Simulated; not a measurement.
## NiPt: competing structures

All numbers below come from an electronic-structure code, DFT r2SCAN, scalar-relativistic, plane waves, PAW. Settings: cutoff 500 eV, Γ-centred meshes no coarser than 0.19 Å⁻¹ for metals and 0.3 Å⁻¹ for insulators (2π included), Gaussian smearing.

Temperature and zero-point effects are left out. The comparison covers the computed candidates alone. The k mesh leaves about 4 meV/atom of noise in metals. Spin–orbit coupling is left out. The magnetic state reached may not be the lowest. Magnetic atoms first started from parallel or listed moments, and other orders weren't tried. The functional can misorder magnetic and non-magnetic phases.

| # | started from | space group | atoms | V (Å³/atom) | ΔE (meV/atom) | gap on mesh (eV) | net m per atom / largest site m (μB) |
| --- | --- | --- | --- | --- | --- | --- | --- |
| 1 | database cell | P4/mmm (No. 123) | 2 | 13.1 | 0 | 0.00 | 0.64 / 0.97 |
| 2 | database cell | R-3m (No. 166) | 2 | 13.4 | 19 | 0.00 | 0.56 / 1.01 |

The lowest structure: Space group P4/mmm (No. 123), tetragonal, a = 2.709 Å, c = 3.574 Å. Ni is coordinated by 8 Pt at 2.62 Å and 4 Ni at 2.71 Å; Pt has 8 Ni at 2.62 Å and 4 Pt at 2.71 Å. Its energy against the elements is -0.13 eV/atom. Formation energies are uncorrected and refer to the lowest elemental structures computed at the same level.

```cif
data_structure
_symmetry_space_group_name_H-M 'P4/mmm'
_symmetry_Int_Tables_number 123
_cell_length_a 2.7091
_cell_length_b 2.7091
_cell_length_c 3.5745
_cell_angle_alpha 90.000
_cell_angle_beta 90.000
_cell_angle_gamma 90.000
_cell_volume 26.23
loop_
_atom_site_label
_atom_site_type_symbol
_atom_site_symmetry_multiplicity
_atom_site_Wyckoff_symbol
_atom_site_fract_x
_atom_site_fract_y
_atom_site_fract_z
_atom_site_occupancy
Ni1 Ni 1 d 0.50000 0.50000 0.50000 1
Pt1 Pt 1 a 0.00000 0.00000 0.00000 1
```

The second: Space group R-3m (No. 166), trigonal, a = 2.701 Å, c = 12.707 Å. Ni has 6 Pt at 2.63 Å and 6 Ni at 2.70 Å; Pt has 6 Ni at 2.63 Å and 6 Pt at 2.70 Å.

Time and hardware: 8 of the runs behind this took 7.5 s to 13 min of wall time each (median 62 s), on 1 to 4 threads of various Arm Neoverse and Intel Xeon processors (where recorded). Launch command of the longest: `dft run input.yaml --threads 1 --pin off --max-ram 2560MiB --backend cpu --events-out ev --progress --plain --runs-dir out`. Some hosts were shared, so the times are rough. The program was a development build.
